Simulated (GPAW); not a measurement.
# TiSe2 (P-3m1) in GPAW: settings compared

One crystal, TiSe2, is run at these levels: optB88-vdW, LDA; tasks: equation of state, band structure.

The COD entry that gives the cell may itself be a prediction, so a difference from it is no test against experiment.

Everything below comes from runs of GPAW 26.7.0. Logs are shortened: lines on timing, memory, paths and dates and some standing lists are left out, and cuts for length are marked. The log counts tension as positive stress, the text compression.

**1. The structure**

Symmetry: P-3m1, No. 164, trigonal system. Conventional cell: a = 3.536 Å, b = 3.536 Å, c = 6.004 Å, α = 90.00°, β = 90.00°, γ = 120.00°. Se (site symmetry 3m) is surrounded by 3 Ti at 2.55 Å. Ti (site symmetry -3m) has 6 Se at 2.55 Å as nearest neighbours.

**2. Equation of state, optB88-vdW**

Contents of run.py:

```python
from ase.eos import EquationOfState
from ase.io import Trajectory, read
from ase.units import GPa
from gpaw import GPAW, PW

atoms = read('TiSe2.xyz')

traj = Trajectory('eos.traj', 'w')
volumes, energies = [], []
for x in [0.94, 0.96, 0.98, 1.0, 1.02, 1.04, 1.06]:
    a = atoms.copy()
    a.set_cell(atoms.cell * x**(1 / 3), scale_atoms=True)
    calc = GPAW(mode=PW(600),
                xc={'name': 'optB88-vdW', 'backend': 'libvdwxc'},
                kpts={'size': (6, 6, 3), 'gamma': True},
                occupations={'name': 'fermi-dirac', 'width': 0.05},
                nbands=24,
                convergence={'density': 1e-05, 'energy': 1e-05},
                maxiter=150,
                legacy_gpaw=True,
                txt=f'eos-{x:.2f}.txt')
    a.calc = calc
    energies.append(a.get_potential_energy(force_consistent=True))
    volumes.append(a.get_volume())
    calc.write(f'eos-{x:.2f}.gpw')
    traj.write(a)
    print(f'{x:.2f} {volumes[-1]:10.4f} A^3 {energies[-1]:14.6f} eV', flush=True)

v0, e0, B = EquationOfState(volumes, energies, eos='birchmurnaghan').fit()
print(f'V0 = {v0:.4f} A^3, E0 = {e0:.6f} eV, B0 = {B / GPa:.2f} GPa')
```

Contents of TiSe2.xyz:

```xyz
3
Lattice="3.5360000000 0.0000000000 0.0000000000 -1.7680000000 3.0622658278 0.0000000000 0.0000000000 0.0000000000 6.0040000000" Properties=species:S:1:pos:R:3 pbc="T T T"
Se     1.7680000002      1.0207552758      4.4717792000
Se    -0.0000000002      2.0415105520      1.5322208000
Ti     0.0000000000      0.0000000000      0.0000000000
```

Potentials or basis: GPAW PAW data sets (gpaw-data 1.2.1), pw.

Started as:

```console
OMP_NUM_THREADS=1 python run.py
```

What it wrote:

```text
___ ___ ___ _ _ _
 |   |   |_  | | | |
 | | | | | . | | | |
 |__ |  _|___|_____|  26.7.0
 |___|_|

Input parameters:
  convergence: {density: 1e-05,
                energy: 1e-05}
  kpts: {gamma: True,
         size: (6, 6, 3)}
  maxiter: 150
  mode: {ecut: 600.0,
         name: pw}
  nbands: 24
  occupations: {name: fermi-dirac,
                width: 0.05}
  xc: {backend: libvdwxc,
       name: optB88-vdW}

System changes: positions, numbers, cell, pbc, initial_charges, initial_magmoms

Initialize ...

species:
  Se:
    name:    Selenium
    Z:       34.0
    valence: 6
    core:    28
    charge:  0.0  # [|e|]
    compensation charges:
      type: gauss
      rc: 0.27  # [Å]
      lmax: 2
    cutoffs:
      filter: 1.77  # [Å]
      core: 2.67  # [Å]
    projectors
    | kind |    occ | energy [eV] | rcut [Å] |
    |------|--------|-------------|----------|
    |   4s |  2.000 |     -17.277 |    0.847 |
    |   4p |  4.000 |      -6.512 |    1.005 |
    |    s |        |       9.935 |    0.847 |
    |    p |        |      20.699 |    1.005 |
    |    d |        |       0.000 |    0.847 |

    Using partial waves for Se as LCAO basis

  Ti:
    name:    Titanium
    Z:       22.0
    valence: 12
    core:    10
    charge:  0.0  # [|e|]
    compensation charges:
      type: gauss
      rc: 0.38  # [Å]
      lmax: 2
    cutoffs:
      filter: 2.23  # [Å]
      core: 1.02  # [Å]
    projectors
    | kind |    occ | energy [eV] | rcut [Å] |
    |------|--------|-------------|----------|
    |   3s |  2.000 |     -62.623 |    1.270 |
    |   4s |  2.000 |      -4.466 |    1.270 |
    |   3p |  6.000 |     -38.862 |    1.058 |
    |   4p |  0.000 |      -1.466 |    1.058 |
    |   3d |  2.000 |      -4.258 |    1.058 |
    |    d |        |      22.953 |    1.058 |

    Using partial waves for Ti as LCAO basis

Reference energy: -155431.078543  # eV

Spin-paired calculation

Convergence criteria:
 Maximum [total energy] change in last 3 cyles: 1e-05 eV / valence electron
 Maximum integral of absolute [dens]ity change: 1e-05 electrons / valence electron
 Maximum integral of absolute [eigenst]ate change: 4e-08 eV^2 / valence electron
 Maximum number of scf [iter]ations: 150
 (Square brackets indicate name in SCF output, whereas a 'c' in
 the SCF output indicates the quantity has converged.)

Symmetries present (total): 12

  ( 1  1  0)  ( 1  1  0)  ( 1  0  0)  ( 1  0  0)  ( 0  1  0)  ( 0  1  0)
  ( 0 -1  0)  (-1  0  0)  ( 0  1  0)  (-1 -1  0)  ( 1  0  0)  (-1 -1  0)
  ( 0  0  1)  ( 0  0 -1)  ( 0  0  1)  ( 0  0 -1)  ( 0  0 -1)  ( 0  0  1)

  ( 0 -1  0)  ( 0 -1  0)  (-1  0  0)  (-1  0  0)  (-1 -1  0)  (-1 -1  0)
  ( 1  1  0)  (-1  0  0)  ( 1  1  0)  ( 0 -1  0)  ( 1  0  0)  ( 0  1  0)
  ( 0  0 -1)  ( 0  0  1)  ( 0  0  1)  ( 0  0 -1)  ( 0  0  1)  ( 0  0 -1)

108 k-points: 6 x 6 x 3 Monkhorst-Pack grid + [1/12,1/12,0.000000]
17 k-points in the irreducible part of the Brillouin zone
       k-points in crystal coordinates                weights
   0:     0.00000000    0.00000000    0.00000000          1/108
   1:     0.00000000    0.00000000    0.33333333          2/108
   2:     0.16666667    0.00000000   -0.33333333          6/108
   3:     0.16666667    0.00000000    0.00000000          6/108
   4:     0.16666667    0.00000000    0.33333333          6/108
   5:     0.33333333   -0.16666667    0.00000000          6/108
   6:     0.33333333   -0.16666667    0.33333333         12/108
   7:     0.33333333    0.00000000   -0.33333333          6/108
   8:     0.33333333    0.00000000    0.00000000          6/108
   9:     0.33333333    0.00000000    0.33333333          6/108
          ...
  16:     0.50000000    0.50000000    0.33333333          6/108

Wave functions: Plane wave expansion
  Cutoff energy: 600.000 eV
  Number of coefficients (min, max): 2010, 2052
  Pulay-stress correction: 0.000000 eV/Ang^3 (de/decut=0.000000)
  Using FFTW library
  ScaLapack parameters: grid=1x1, blocksize=None
  Wavefunction extrapolation:
    Improved wavefunction reuse through dual PAW basis

Occupation numbers: Fermi-Dirac:
  width: 0.0500  # eV

Eigensolver
   Davidson(niter=2)

Densities:
  Coarse grid: 20*20*35 grid
  Fine grid: 40*40*70 grid
  Total Charge: 0.000000

Density mixing:
  Method: separate
  Backend: msr1
  Linear mixing parameter: 0.05
  old densities: 10
  Width of damping distribution: 1.1
  Damping of long wavelength oscillations: 20

Hamiltonian:
  XC and Coulomb potentials evaluated on a 40*40*70 grid
  Using the optB88 Exchange-Correlation functional
  External potential:
    NoExternalPotential

XC parameters: optB88 with libvdwxc
  Mode: serial
  Semilocal: GGA_X_OPTB88_VDW+LDA_C_PW with 2 nearest neighbor stencil
  Corresponding non-local functional: vdW-DF
  Local blocksize: 40 x 40 x 70
  PAW datasets: PBE

Number of atoms: 3
Number of atomic orbitals: 21
Number of bands in calculation: 24
Number of valence electrons: 24
Bands to converge: occupied

... initialized

Initializing position-dependent things.

Density initialized from atomic densities
Creating initial wave functions:
  21 bands from LCAO basis set
  3 bands from random numbers

            Se

         Se

       Ti

Atomic positions and initial magnetic moments

Positions:
   0 Se     1.731908    0.999918    4.380493    ( 0.0000,  0.0000,  0.0000)
   1 Se    -0.000000    1.999835    1.500942    ( 0.0000,  0.0000,  0.0000)
   2 Ti     0.000000    0.000000    0.000000    ( 0.0000,  0.0000,  0.0000)

Unit cell:
           periodic     x           y           z      points  spacing
  1. axis:    yes    3.463816    0.000000    0.000000    20     0.1500
  2. axis:    yes   -1.731908    2.999753    0.000000    20     0.1500
  3. axis:    yes    0.000000    0.000000    5.881435    35     0.1680

  Lengths:   3.463816   3.463816   5.881435
  Angles:   90.000000  90.000000 120.000000

Effective grid spacing dv^(1/3) = 0.1634

iter:   1   -77.189289
iter:   2   -77.128222   -1.80  -1.22
iter:   3   -77.091682   -1.90  -1.26
iter:   4   -76.957722   -2.28  -1.42
iter:   5   -76.948399   -2.64  -1.89
iter:   6   -76.936934   -3.48  -1.89
iter:   7   -76.936953   -4.72  -2.78
iter:   8   -76.936871c  -5.36  -3.11
iter:   9   -76.936881c  -6.43  -3.81
iter:  10   -76.936879c  -7.40c -4.40
iter:  11   -76.936880c  -8.15c -4.73
iter:  12   -76.936880c  -8.95c -5.47c

Converged after 12 iterations.

Dipole moment: (-0.000000, -0.000000, 0.000000) |e|*Ang

Energy contributions relative to reference atoms: (reference = -155431.078543)

Kinetic:        +47.131757
Potential:      -44.714774
External:        +0.000000
XC:             -79.067746
Entropy (-ST):   -0.011281
Local:           -0.280477
SIC:             +0.000000
--------------------------
Free energy:    -76.942521
Extrapolated:   -76.936880

Non-local optB88 correlation energy: 2.240160
Semilocal GGA_X_OPTB88_VDW+LDA_C_PW energy: -227.906284
(Not including atomic contributions)
Showing only first 2 kpts
 Kpt  Band  Eigenvalues  Occupancy
  0    10      7.42282    0.00020
  0    11      7.42286    0.00020
  0    12      7.51241    0.00003
  0    13      7.51241    0.00003

  1    10      7.32330    0.00143
  1    11      7.32330    0.00143
  1    12      7.41367    0.00023
  1    13      7.41371    0.00023

Fermi level: 6.96120

No gap
No difference between direct/indirect transitions
Writing to eos-0.94.gpw (mode='')
```

Run time: 44 s. Hardware: 1 thread of AMD EPYC 9R45 (Zen 5), shared host; peak memory 0.23 GiB.

Results:

```
Equilibrium volume                        : 22.14 Å³/atom
Bulk modulus at fixed shape and positions : 83 GPa
Pressure derivative of the bulk modulus   : 3.8
```

Energy against volume, from the lowest point:
| volume (Å³/atom) | energy (meV/atom) |
| --- | --- |
| 20.371 | 41.83 |
| 20.804 | 23.10 |
| 21.237 | 10.24 |
| 21.671 | 2.74 |
| 22.104 | 0.00 |
| 22.538 | 1.76 |
| 22.971 | 7.49 |

Caveat: the cell was scaled at fixed shape and fractional positions, which overstates the stiffness of a crystal with free parameters, most of all of layers and chains; the PAW data sets were made with another functional, which shifts forces and pressure a little.

**3. Band structure, LDA**

Contents of run.py:

```python
from ase import Atoms
from ase.dft.bandgap import bandgap
from ase.io import write
from ase.units import GPa
from gpaw import GPAW, PW, setup_paths

setup_paths.insert(0, '.')

atoms = Atoms(['Se', 'Se', 'Ti'],
              cell=[[3.536, 0.0, 0.0],
                    [-1.768, 3.0622658278, 0.0],
                    [0.0, 0.0, 6.004]],
              scaled_positions=[[0.6666666667, 0.3333333333, 0.7448],
                                [0.3333333333, 0.6666666667, 0.2552],
                                [0.0, 0.0, 0.0]],
              pbc=True)

calc = GPAW(mode=PW(600),
            xc='LDA',
            kpts={'size': (6, 6, 3), 'gamma': True},
            occupations={'name': 'fermi-dirac', 'width': 0.05},
            setups={'Se': 'jth', 'Ti': 'jth'},
            nbands=-12,
            convergence={'density': 1e-05, 'energy': 1e-05},
            maxiter=150,
            txt='gpaw.txt')
atoms.calc = calc
energy = atoms.get_potential_energy()
forces = atoms.get_forces()
stress = atoms.get_stress()
calc.write('gs.gpw')
write('result.traj', atoms)
print(f'Energy: {energy:.6f} eV')
print('Forces (eV/A):')
print(forces.round(4))
print('Stress (GPa):', (stress / GPa).round(3))
print('Fermi level:', round(calc.get_fermi_level(), 4), 'eV')
print(f'Gap: {bandgap(calc)[0]:.4f} eV, direct: {bandgap(calc, direct=True)[0]:.4f} eV')

path = atoms.cell.bandpath('GMKGALHA,LM,KH', npoints=100, eps=1e-4)
bs_calc = calc.fixed_density(kpts=path, symmetry='off', nbands=-24,
                             convergence={'bands': 'CBM+6.0', 'eigenstates': 1e-6}, txt='bands.txt')
bs = bs_calc.band_structure()
bs.write('bs.json')
print(f'Gap on the path: {bandgap(bs_calc)[0]:.4f} eV')
```

Potentials or basis: JTH PAW 2.0, LDA, pw.

Started as:

```console
OMP_NUM_THREADS=1 python run.py
```

gpaw.txt:

```text
__  _  _
 | _ |_)|_||  |
 |__||  | ||/\| - 26.7.0

Input parameters:
  mode=PW(ecut=600.0),
  convergence={'density': 1e-05, 'energy': 1e-05},
  kpts=MonkhorstPack(size=(6, 6, 3), gamma=True),
  maxiter=150,
  nbands=-12,
  occupations=Occupations(name='fermi-dirac', width=0.05),
  setups={'Se': 'jth', 'Ti': 'jth'},
  xc=XC(name='LDA')

Diagonalizing LCAO Hamiltonian
Converting LCAO to pw mode

            Se

         Se

       Ti

Atoms  # Å, Bohr magnetons
|   | symbol |         x |        y |        z |    initial magnetic moments |
|---|--------|-----------|----------|----------|-----------------------------|
| 0 |     Se |  1.768000 | 1.020755 | 4.471779 | ( 0.0000,  0.0000,  0.0000) |
| 1 |     Se | -0.000000 | 2.041511 | 1.532221 | ( 0.0000,  0.0000,  0.0000) |
| 2 |     Ti |  0.000000 | 0.000000 | 0.000000 | ( 0.0000,  0.0000,  0.0000) |

Unit cell  # Å
| periodic |         x |        y |        z |  lengths |     angles |
|----------|-----------|----------|----------|----------|------------|
|      yes |  3.536000 | 0.000000 | 0.000000 | 3.536000 |  90.000000 |
|      yes | -1.768000 | 3.062266 | 0.000000 | 3.536000 |  90.000000 |
|      yes |  0.000000 | 0.000000 | 6.004000 | 6.004000 | 120.000000 |

Number of symmetries: 12
Symmetry operations  # r_c * U_cc + t_c -> r_c
|    | kind |            matrix            |
|----|------|------------------------------|
|  0 |  σ   |  1, 1, 0,  0,-1, 0,  0, 0, 1 |
|  1 |  S6  |  1, 1, 0, -1, 0, 0,  0, 0,-1 |
|  2 |  E   |  1, 0, 0,  0, 1, 0,  0, 0, 1 |
|  3 |  C2  |  1, 0, 0, -1,-1, 0,  0, 0,-1 |
|  4 |  C2  |  0, 1, 0,  1, 0, 0,  0, 0,-1 |
|  5 |  C3  |  0, 1, 0, -1,-1, 0,  0, 0, 1 |
|  6 |  S6  |  0,-1, 0,  1, 1, 0,  0, 0,-1 |
|  7 |  σ   |  0,-1, 0, -1, 0, 0,  0, 0, 1 |
|  8 |  σ   | -1, 0, 0,  1, 1, 0,  0, 0, 1 |
|  9 |  i   | -1, 0, 0,  0,-1, 0,  0, 0,-1 |
| 10 |  C3  | -1,-1, 0,  1, 0, 0,  0, 0, 1 |
| 11 |  C2  | -1,-1, 0,  0, 1, 0,  0, 0,-1 |

BZ-sampling:
  Number of BZ points: 108
  Number of IBZ points: 17

  Monkhorst-Pack size: [6, 6, 3]
  Monkhorst-Pack shift: [0.08333333333333333, 0.08333333333333333, 0.0]

K-points  # in reciprocal-cell coordinates
|     |                                coordinates |     weight |
|-----|--------------------------------------------|------------|
|   0 | (  0.00000000,   0.00000000,   0.00000000) | 0.00925926 |
|   1 | (  0.00000000,   0.00000000,   0.33333333) | 0.01851852 |
|   2 | (  0.16666667,   0.00000000,  -0.33333333) | 0.05555556 |
|   3 | (  0.16666667,   0.00000000,   0.00000000) | 0.05555556 |
|   4 | (  0.16666667,   0.00000000,   0.33333333) | 0.05555556 |
|   5 | (  0.33333333,  -0.16666667,   0.00000000) | 0.05555556 |
|   6 | (  0.33333333,  -0.16666667,   0.33333333) | 0.11111111 |
|   7 | (  0.33333333,   0.00000000,  -0.33333333) | 0.05555556 |
|   8 | (  0.33333333,   0.00000000,   0.00000000) | 0.05555556 |
|   9 | (  0.33333333,   0.00000000,   0.33333333) | 0.05555556 |
| ... |                                            |            |
|  16 | (  0.50000000,   0.50000000,   0.33333333) | 0.05555556 |

Plane wave coefficients: 2193
Cutoff: 600.0 eV

Spin-components: 1 (collinear spins)
Bands:           24
Projectors:      14
Spin-degeneracy: 2
Datatype:        complex128

Parallelization:
  kpt:    1
  domain: 1
  band:   1

Density:
  Valence electrons: 24.0
  Components: 1
  Grid points: [20 20 35]
  Charge: 0.0  # |e|

Potential:
  Grid points: [20 20 35]

species:
  Se:
    name:    Selenium
    Z:       34.0
    valence: 6
    core:    28
    charge:  0.0  # [|e|]
    compensation charges:
      type: bessel
      rc: 1.06  # [Å]
      lmax: 2
    cutoffs:
      filter: 1.17  # [Å]
      core: 2.70  # [Å]
    projectors
    | kind |    occ | energy [eV] | rcut [Å] |
    |------|--------|-------------|----------|
    |   4s |  2.000 |     -17.483 |    1.170 |
    |    s |        |      20.409 |    1.170 |
    |   4p |  4.000 |      -6.655 |    1.008 |
    |    p |        |      40.817 |    1.008 |

    Using partial waves for Se as LCAO basis

  Ti:
    name:    Titanium
    Z:       22.0
    valence: 12
    core:    10
    charge:  0.0  # [|e|]
    compensation charges:
      type: bessel
      rc: 1.06  # [Å]
      lmax: 2
    cutoffs:
      filter: 1.22  # [Å]
      core: 1.02  # [Å]
    projectors
    | kind |    occ | energy [eV] | rcut [Å] |
    |------|--------|-------------|----------|
    |   3s |  2.000 |     -58.939 |    1.221 |
    |   4s |  1.000 |      -3.874 |    1.221 |
    |   3p |  6.000 |     -35.607 |    1.112 |
    |    p |        |      20.409 |    1.112 |
    |   3d |  3.000 |      -2.087 |    1.112 |
    |    d |        |       4.082 |    1.112 |

    Using partial waves for Ti as LCAO basis

Reference energy: -155248.158830  # eV

eigensolver:
  PPCG
  Converge bands: occupied
  niter=2

density mixing:
  MSR1-Mixer
  Pratt-step length: 0.05
  Maximum mixing coefficient: 0.75
  Old densities: 10
  SVD Regularization: 0.005
  Good broyden scale: 1.0
  Trust region scale: 1.0
  Backstep threshold: 4.0
  History deletion threshold: 6.0
  Fourier metric: weight=20.0, sigma=0.015

occupation numbers:
  Fermi-Dirac:
    width: 0.0500  # eV

poisson solver:
  ecut: 4800.0  # eV

xc functional:
  name: None

convergence criteria:
- Maximum integral of absolute [dens]ity change: 1e-05 electrons / valence electron
- Maximum [total energy] change in last 3 cyles: 1e-05 eV / valence electron
- Maximum integral of absolute [eigenst]ate change: 4e-08 eV^2 / valence electron
maximum number of iterations: 150

SCF iterations
|iter     | |      energy | eigst |  dens |
|---------|-|-------------|-------|-------|
|iter:   1| |  -23.282579 | +0.23 |       |
|iter:   2| |  -22.113157 | -2.15 | -0.87 |
|iter:   3| |  -20.438413 | -0.50 | -0.94 |
|iter:   4| |  -20.282552 | -1.92 | -1.23 |
|iter:   5| |  -20.131946 | -2.11 | -1.38 |
|iter:   6| |  -20.122478 | -3.53 | -1.90 |
|iter:   7| |  -20.122408 | -4.47 | -2.94 |
|iter:   8| |  -20.122313c| -5.77 | -3.23 |
|iter:   9| |  -20.122338c| -6.75 | -3.70 |
|iter:  10| |  -20.122328c| -7.67c| -4.06 |
|iter:  11| |  -20.122328c| -8.84c| -5.23c|

Converged in 11 steps
Energy contributions relative to reference atoms: (reference = -155248.158830)

Energy contributions:
  Kinetic:          23.573643
  Coulomb:         -29.939491
  Zero:              0.251839
  External:          0.000000
  Xc:              -14.002404
  Entropy:          -0.011831
  Spinorbit:         0.000000
  ----------------------------
  Free energy:     -20.128244
  Extrapolated:    -20.122328

dipole moment: (-6.649798, -11.517788, -22.582233)  # |e|*Ang

Fermi level: 4.423
Eigenvalues  # (at kpt = [0.000, 0.000, 0.000])
| band index |      eig [eV] | occ [0-2] |
|------------|---------------|-----------|
|          0 |       -52.516 |     2.000 |
|          1 |       -29.064 |     2.000 |
|          2 |       -29.045 |     2.000 |
|          3 |       -29.045 |     2.000 |
|          4 |        -9.539 |     2.000 |
|          5 |        -8.112 |     2.000 |
[... 9 lines left out ...]
|         15 |         7.783 |     0.000 |
|         16 |         7.783 |     0.000 |
|        ... |               |           |
|         23 |        16.943 |     0.000 |

No gap
No difference between direct/indirect transitions

Forces  # eV/Ang
|        x |       y |        z |
|----------|---------|----------|
|  0.00000 | 0.00000 |  0.24108 |  # Se   0
| -0.00000 | 0.00000 | -0.24108 |  # Se   1
|  0.00000 | 0.00000 |  0.00000 |  # Ti   2

Stress tensor  # eV/Ang^3
|        x |        y |        z |
|----------|----------|----------|
| 0.031399 | 0.000000 | 0.000000 |
| 0.000000 | 0.031399 | 0.000000 |
| 0.000000 | 0.000000 | 0.021694 |

# Writing to gs.gpw (mode='')
```

Wall time 24 s (1 thread of AMD EPYC 9R45 (Zen 5), shared host); peak memory 0.36 GiB.

Results:

```
Free energy             : -20.1282 eV
Pressure                : -4.5 GPa
Largest force           : 0.241 eV/Å
Band gap along the path : none (metal or under the smearing width)
```

Forces on the atoms (eV/Å):
```
Se   0.000  0.000  0.241
Se   0.000  0.000 -0.241
Ti   0.000  0.000  0.000
```

Levels at the corners of the path, in eV from the Fermi level:
```csv
point,band 8,band 9,band 10,band 11,band 12,band 13,band 14,band 15,band 16,band 17
Γ,-2.27,-2.27,0.23,0.46,0.46,0.51,0.51,0.62,3.36,3.36
M,-3.72,-2.74,-2.67,-2.24,-1.34,0.09,1.36,1.73,3.23,3.70
K,-3.92,-3.92,-2.53,-2.53,-2.33,1.09,1.63,1.63,2.62,2.62
Γ,-2.27,-2.27,0.23,0.46,0.46,0.51,0.51,0.62,3.36,3.36
A,-2.59,-2.21,-2.21,0.29,0.29,0.45,0.45,1.21,3.69,3.69
L,-4.52,-2.67,-2.45,-1.15,-0.93,-0.17,1.36,1.70,3.14,3.92
H,-4.24,-3.77,-3.10,-2.03,-2.03,1.09,1.25,1.25,3.47,3.47
A,-2.59,-2.21,-2.21,0.29,0.29,0.45,0.45,1.21,3.69,3.69
L,-4.52,-2.67,-2.45,-1.15,-0.93,-0.17,1.36,1.70,3.14,3.92
M,-3.72,-2.74,-2.67,-2.24,-1.34,0.09,1.36,1.73,3.23,3.70
K,-3.92,-3.92,-2.53,-2.53,-2.33,1.09,1.63,1.63,2.62,2.62
H,-4.24,-3.77,-3.10,-2.03,-2.03,1.09,1.25,1.25,3.47,3.47
```

Caveat: the program truncates these outside data sets.
